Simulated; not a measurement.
SrClF (space group P4/nmm) relaxed with several functionals (plane waves to 420 eV, scalar-relativistic PAW, no spin-orbit coupling, symmetry kept). The database cell has 19.74 Å³/atom; its temperature or method isn't stated, so the comparison with it is no error of the functional. No moments.

```json
{"functional": "PBE", "conventional cell": "a = 4.166 Å, b = 4.166 Å, c = 7.054 Å, α = 90.00°, β = 90.00°, γ = 90.00°", "V (Å³/atom)": "20.41", "against the database cell (%)": "3.4", "gap on mesh (eV)": "5.95", "largest moment (μB)": "0.00"}
{"functional": "PBEsol", "conventional cell": "a = 4.086 Å, b = 4.086 Å, c = 6.912 Å, α = 90.00°, β = 90.00°, γ = 90.00°", "V (Å³/atom)": "19.23", "against the database cell (%)": "-2.6", "gap on mesh (eV)": "5.73", "largest moment (μB)": "0.00"}
{"functional": "PBE+D3(BJ)", "conventional cell": "a = 4.120 Å, b = 4.120 Å, c = 6.976 Å, α = 90.00°, β = 90.00°, γ = 90.00°", "V (Å³/atom)": "19.74", "against the database cell (%)": "0.0", "gap on mesh (eV)": "5.90", "largest moment (μB)": "0.00"}
```

Wall-clock times with 6 atoms in the input, where recorded: PBE cell relaxation, 27 s; PBE+D3(BJ) cell relaxation, 33 s; PBEsol cell relaxation, 34 s. They ran on one thread of Intel Xeon 6975P-C (Granite Rapids). This isn't a like-for-like benchmark. The hosts were shared, and the program was a development build.
